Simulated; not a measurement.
**SrCrO$_{3}$: which magnetic state is lowest?**

Theory: DFT PBE, scalar-relativistic, plane waves, PAW.

```
Sr Cr O
1.0
     3.89320    0.00000    0.00000
     0.00000    3.89320    0.00000
     0.00000    0.00000    3.89320
Sr Cr O
1 1 3
Direct
  0.50000 0.50000 0.50000
  0.00000 0.00000 0.00000
  0.50000 0.00000 0.00000
  0.00000 0.50000 0.00000
  0.00000 0.00000 0.50000
```

The plane-wave cutoff is 420 eV and the Γ-centred k-mesh is 10×10×10. The occupation rule is Gaussian smearing, 0.1 eV, the list of starting moments (μB, in atom order) is 0 3 0 0 0 and the check for lower electronic states after the SCF is off.

Each order was relaxed in cell and atoms. A propagation vector, in units of the reciprocal vectors, doubles the cell, which takes an equally dense mesh. No Hubbard U is used, and semilocal functionals often make open-shell oxides metallic. Site moments are spin moments in atom-centred spheres that scale with the neighbour distance. The states are those that the runs reached from these starts; a lower one can exist.

Starts tried: no spin; ferromagnetic; antiferromagnetic, doubled cell, propagation vector (0, 1/2, 1/2). Which state comes out lowest, and what are the moments?

The lowest state is antiferromagnetic, reached from the start “antiferromagnetic, doubled cell, propagation vector (0, 1/2, 1/2)”, with site moments (μB) Cr +1.42, O -0.05, Cr -1.42, O +0.05.

| start | ends | energy above lowest (meV/atom) | site moments (μB) | gap on mesh (eV) | volume (Å³/atom) |
| --- | --- | --- | --- | --- | --- |
| no spin | non-magnetic | 63.6 | none over 0.05 | metal | 11.11 |
| ferromagnetic | ferromagnetic | 25.9 | Cr +1.59 | metal | 11.36 |
| antiferromagnetic, doubled cell, propagation vector (0, 1/2, 1/2) | antiferromagnetic | 0.00 | Cr +1.42, O -0.05, Cr -1.42, O +0.05 | metal | 11.27 |

Symmetry holds off the tilts and polar distortions that many cubic perovskites undergo.

Cost: 3 runs of about 7.5 core-minutes in all, on Arm Neoverse V1 (shared hosts).